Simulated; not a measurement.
## Si: the effect of target pressure

The system is Si.

```
CELL_PARAMETERS angstrom
2.62054 0.00000 0.00000
-1.31027 2.26946 0.00000
0.00000 0.00000 2.46635
ATOMIC_POSITIONS crystal
Si 0.00000 0.00000 0.00000
```

This isn't the form of Si at room conditions, which is diamond.

Alike in all runs:

| Property | Result |
| --- | --- |
| Program | unnamed code |
| Task | relaxation of cell and atoms |
| Functional | PBEsol |
| Potentials or basis | all-electron LAPW, scalar-relativistic |
| Basis error allowed | 0.001 eV/atom |
| k mesh | 12 × 12 × 11 |
| Occupations | fermi-dirac, width 0.05 eV |
| Spin | no spin polarisation |

Each run relaxes the cell or the atoms first.

| target pressure | relaxed volume (Å³/atom) |
| --- | --- |
| 0 GPa | 14.72 |
| 5 GPa | 14.16 |
| 10 GPa | 13.69 |
| 20 GPa | ? |
| 30 GPa | 12.36 |

Task: What does the run with target pressure 20 GPa give?

Result: Relaxed volume 12.94 Å³/atom.

Worked out: In Murnaghan's law V^(-B') rises as a straight line in P. The other rows fit best with B' = 4.0, V0 = 14.72 Å³/atom and B0 = 119 GPa, which gives 12.94 Å³/atom at 20 GPa, against the run's 12.94.

Caveats: the volume moved by over 15 % (some runs).

Time and hardware: 5 timed runs behind this (PBEsol cell relaxation) took 17 to 28 s of wall time each (median 24 s), on one thread of Intel Xeon at 2.5 GHz (Skylake/Cascade Lake). The hosts were shared, so the times are rough. The program was a development build.
